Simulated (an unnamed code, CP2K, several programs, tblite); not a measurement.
Energy against volume for GaAgTeSe (I2_12_12_1) from a database structure, at fixed shape and fractional coordinates, computed by several methods (PBE and r2SCAN, where shown, with plane waves in the unnamed code); the cell shown is that of r2SCAN. With free coordinates or axes held, a curve is too stiff, and on another method's shape its minimum isn't the method's own volume. Space group I2_12_12_1 (No. 24), orthorhombic; conventional cell a = 6.099 Å, b = 6.309 Å, c = 11.519 Å, 27.70 Å³ an atom. Ga has 2 Se at 2.45 Å and 2 Te at 2.62 Å; Ag has 2 Se at 2.69 Å and 2 Te at 2.77 Å; Te has 2 Ga at 2.62 Å and 2 Ag at 2.77 Å; Se has 2 Ga at 2.45 Å and 2 Ag at 2.69 Å. (Simulation; spin polarisation is off.) Energies count from each curve's lowest point; fits are third-order Birch-Murnaghan.

```
Ga Ag Te Se
1.0
    -3.04932    3.15461    5.75937
     3.04932   -3.15461    5.75937
     3.04932    3.15461   -5.75937
Ga Ag Te Se
2 2 2 2
Direct
  0.13142 0.38142 0.75000
  0.36858 0.11858 0.25000
  0.63972 0.88972 0.75000
  0.86028 0.61028 0.25000
  0.25000 0.01399 0.76399
  0.75000 0.48601 0.73601
  0.46199 0.75000 0.21199
  0.03801 0.25000 0.28801
```

GFN2-xTB (tblite), on the shape of the cell shown, as a cluster of 64 atoms at the zone centre:
```
V (Å³/atom)  E (meV/atom)
     24.377        252.47
     26.039        121.66
     27.701         45.25
     29.363          8.14
     31.025          0.00
```
The lowest point is an end point, so the minimum isn't bracketed.

PBE/DZVP (CP2K), on the shape of the cell shown:
```csv
V (Å³/atom),E (meV/atom)
24.377,149.97
26.039,54.26
27.701,9.80
29.363,0.00
31.025,18.65
```
The points scatter about a smooth fit, so no fit is quoted.

light PBE (260 eV, its own mesh), on the shape of the cell shown:
```
V (Å³/atom)  E (meV/atom)
     25.485         55.93
     26.593         19.40
     27.701         21.32
     28.809          0.00
     29.917         10.62
     31.025         12.21
```
The points scatter about a smooth fit, as a low cutoff and a light mesh can make them, so no fit is quoted.

GFN1-xTB (tblite), on the shape of the cell shown, as a cluster of 64 atoms at the zone centre:
```csv
V (Å³/atom),E (meV/atom)
24.377,55.11
26.039,1.27
27.701,0.00
29.363,34.58
31.025,94.00
```
V₀ = 26.90 Å³ an atom and B₀ = 67 GPa.

r2SCAN, on the shape of its own relaxed cell:
```
V (Å³/atom)  E (meV/atom)
     26.039         18.41
     26.870          4.31
     27.701          0.00
     28.532          3.91
     29.363         14.73
```
V₀ = 27.70 Å³ an atom and B₀ = 53 GPa.

Wall-clock times, where recorded: PBE single point in the unnamed code (6 runs, 8 atoms), 0.75 to 1.6 s each on 2 threads; r2SCAN single point in the unnamed code (5 runs, 8 atoms), 19 to 26 s each on 2 threads. They ran on AMD EPYC 9R45 (Zen 5). Each time covers all that its run computed. The hosts were shared with other jobs. The unnamed code was a development build.
